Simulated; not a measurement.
Ag3Au:

```
Au Ag
1.0
     4.11109    0.00000    0.00000
     0.00000    4.11109    0.00000
     0.00000    0.00000    4.11109
Au Ag
1 3
Direct
  0.00000 0.00000 0.00000
  0.50000 0.50000 0.00000
  0.00000 0.50000 0.50000
  0.50000 0.00000 0.50000
```

The cell comes from a database or a generator and needn't be the stable form of this composition.

Base run:

| Quantity | Value |
| --- | --- |
| Program | unnamed code |
| Functional | LDA |
| Potentials or basis | all-electron LAPW, scalar-relativistic |
| Cutoff | 223 eV |
| Density cutoff | 891 eV |
| Basis error allowed | 0.002 eV/atom |
| k mesh | 7 × 7 × 7 |
| Occupations | fermi-dirac, width 0.05 eV |
| Spin | no spin polarisation |

Its results: pressure -9.2 GPa.

The run is repeated on the same cell with these changes: functional from LDA to PBEsol. What comes out?

Pressure -4.7 GPa.

PBEsol binds less tightly than LDA, so the same cell stands under more pressure.

Not every run made on this cell is shown here.

Wall-clock times with 4 atoms in the input: LDA band structure, 21 s; PBEsol band structure, 22 s. They ran on 2 threads of Intel Xeon Platinum 8259CL (Skylake/Cascade Lake). This isn't a like-for-like benchmark. The hosts were shared, and the program was a development build.
